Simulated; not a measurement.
What moves the pressure of BAs?

```xyz
2
Lattice="0.0000 2.3885 2.3885 2.3885 0.0000 2.3885 2.3885 2.3885 0.0000" Properties=species:S:1:pos:R:3 pbc="T T T"
B     0.0000    0.0000    0.0000
As    3.5827    3.5827    3.5827
```

Atom numbers follow the list: B1, As2.

The cell is COD entry 9008833, as deposited and not checked against the literature; nothing was relaxed.

Computed with an electronic-structure code, DFT, PBE, all-electron LAPW, scalar-relativistic.

Sampling and basis: a Γ-centred 15×15×15 k mesh, Fermi–Dirac smearing of 0.03 eV, basis error target 0.25 meV/atom, no spin polarisation.

In this reference run the pressure is 2.7 GPa (positive in compression). Each change below is made alone, on the same k mesh, with fractional coordinates held unless an atom is moved; x, y and z are the Cartesian axes.

Q: Order the changes by the shift of the pressure, most negative first.
A. functional r2scan
B. volume scaled by 0.98
C. volume scaled by 1.01
D. functional pbesol
E. no relativity
F. equal xy, yz and zx engineering shear strains of +1 %

A: D (-3.6 GPa), A (-2.1 GPa), C (-1.4 GPa), F (+0.1 GPa), E (+0.5 GPa), B (+3.0 GPa).

Time and hardware: 7 timed runs behind this (inputs of 2 atoms) took 24 to 66 s of wall time each (median 30 s), on one thread of Arm Neoverse V2 or Intel Xeon Platinum 8488C (Sapphire Rapids), where recorded. Some hosts were shared with other jobs. The program was a development build.
